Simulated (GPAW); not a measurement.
The system is SnAs.

```
Sn As
1.0
     0.00000    2.84050    2.84050
     2.84050    0.00000    2.84050
     2.84050    2.84050    0.00000
Sn As
1 1
Cartesian
  0.0000 0.0000 0.0000
  2.8405 2.8405 2.8405
```

Base run:

| Quantity | Value |
| --- | --- |
| Program | GPAW 26.7.0 |
| Functional | PBEsol |
| Potentials or basis | PAW data sets generated in the run's folder for this functional |
| Cutoff | 450 eV |
| Basis | pw |
| k mesh | 7 × 7 × 7 |
| Occupations | fermi-dirac, width 0.05 eV |
| Spin | no spin polarisation |

Its results: pressure 0.1 GPa.

Task: The run is repeated on the same cell with these changes: cutoff from 450 eV to 600 eV; spin from no spin polarisation to spin-orbit coupling, no magnetisation. What comes out?

Result: Pressure 1.1 GPa.

Caveats: the cutoff is short for stress and forces, so pressures can be off by a GPa or more (some runs); spin-orbit coupling was added after a scalar SCF, so levels and gaps hold it while energy, forces, pressure and moments don't (some runs).

Not every run made on this cell is shown here.

Wall time of the runs with 2 atoms in the input: PBEsol single point, 6.8 s on one thread of Arm Neoverse V2; PBEsol band structure, 56 s on one thread of Arm Neoverse V1. Each time covers all that its run computed. The hosts were shared with other jobs.
